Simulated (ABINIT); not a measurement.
**SnS2 (Berndtite-2T): single point with LDA**

SnS2 (Berndtite-2T):

```
Sn S
1.0
     3.63718    0.00000    0.00000
    -1.81859    3.14989    0.00000
     0.00000    0.00000    5.68539
Sn S
1 2
Direct
  0.00000 0.00000 0.00000
  0.66667 0.33333 0.74209
  0.33333 0.66667 0.25791
```

The cell isn't the ideal one: cell relaxed.

| Item | Value |
| --- | --- |
| Program | ABINIT 10.8.3 (patched build) |
| Task | single point |
| Functional | LDA |
| Potentials or basis | PseudoDojo NC SR LDA v0.4.1 standard |
| Cutoff | 980 eV |
| k mesh | 6 × 6 × 4 |
| Occupations | fermi-dirac, width 0.05 eV |
| Spin | no spin polarisation |

```yaml
Pressure: 0.0 GPa
Band_gap_on_the_k_mesh: 1.10 eV, indirect (least direct gap 1.51 eV)
Valence_electrons_inside_the_program's_atomic_spheres: Sn 10.50; S 3.88
```

Levels at points of the mesh, in eV from the valence-band top:
| k point | band 10 | band 11 | band 12 | band 13 | band 14 | band 15 | band 16 | band 17 |
| --- | --- | --- | --- | --- | --- | --- | --- | --- |
| (0.00, 0.00, 0.00) | -0.87 | -0.63 | -0.63 | 0.00 | 1.51 | 3.23 | 5.10 | 5.10 |
| (0.50, 0.00, 0.00) | -3.17 | -2.88 | -1.46 | -0.46 | 1.46 | 4.07 | 5.43 | 5.64 |
| (0.00, 0.00, 0.50) | -1.00 | -1.00 | -0.42 | -0.42 | 2.88 | 3.33 | 4.73 | 4.73 |
| (0.50, 0.00, 0.50) | -2.64 | -1.97 | -1.03 | -0.97 | 1.21 | 4.29 | 5.11 | 6.14 |

It took 58 s on 1 thread of Arm Neoverse V1, with other jobs on the host, peak memory 0.1 GiB.

Caveat: spin-orbit coupling is left out, which moves the levels of the heavy elements. A k mesh can miss the band edges.
